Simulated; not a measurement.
The system is LuNiC2.

```
Lu Ni C
1.0
     3.44770    0.00000    0.00000
     0.00000    2.22836    2.95700
     0.00000   -2.22836    2.95700
Lu Ni C
1 1 2
Direct
  0.00000 0.99823 0.99823
  0.50000 0.38891 0.38891
  0.50000 0.54479 0.85307
  0.50000 0.85307 0.54479
```

The cell is a database's computed one.

Base run:

| Quantity | Value |
| --- | --- |
| Program | unnamed code |
| Functional | LDA |
| Potentials or basis | built-in PAW |
| Cutoff | 420 eV (not typed: the program's choice for these potentials) |
| k mesh | 6 × 6 × 6 |
| Occupations | fermi-dirac, width 0.05 eV |
| Spin | collinear spin, ferromagnetic start |
| Starting moments | [0.0, 1.0, 0.0, 0.0] μB |

Its results: band gap on the k mesh none (metal or under the smearing width); pressure -8.1 GPa; net moment 0.00 μB per cell; largest force 0.115 eV/Å.

Task: After a change of settings the same cell gave: band gap on the k mesh none (metal or under the smearing width); pressure 7.5 GPa; net moment 0.00 μB per cell; largest force 0.119 eV/Å. Which change was it?
A. functional from LDA to revPBE
B. functional from LDA to PBEsol
C. functional from LDA to BLYP
D. functional from LDA to r2SCAN; cutoff from 420 eV (not typed: the program's choice for these potentials) to 500 eV (not typed: the program's choice for these potentials)

Result: A.

revPBE binds less tightly than LDA, so the same cell stands under more pressure.

Caveats: spin-orbit coupling is left out, which moves the levels of the heavy elements; the PAW data sets come from PBE, with cores solved anew for the run's functional, which leaves a small shift of forces and pressure; the starting moments weren't kept.

Runs at the PBE level aren't shown here.

Timing: 6 timed runs behind this (inputs of 4 atoms) needed 30 to 85 s of wall time each (median 35 s), on 2 threads of Arm Neoverse V2. For example: PBEsol band structure, 31 s; BLYP band structure, 31 s; LDA band structure, 39 s; revPBE band structure, 40 s; r2SCAN band structure, 85 s. The times give a sense of scale, and aren't a controlled comparison. The hosts were shared, so the times are rough. The program was a development build.
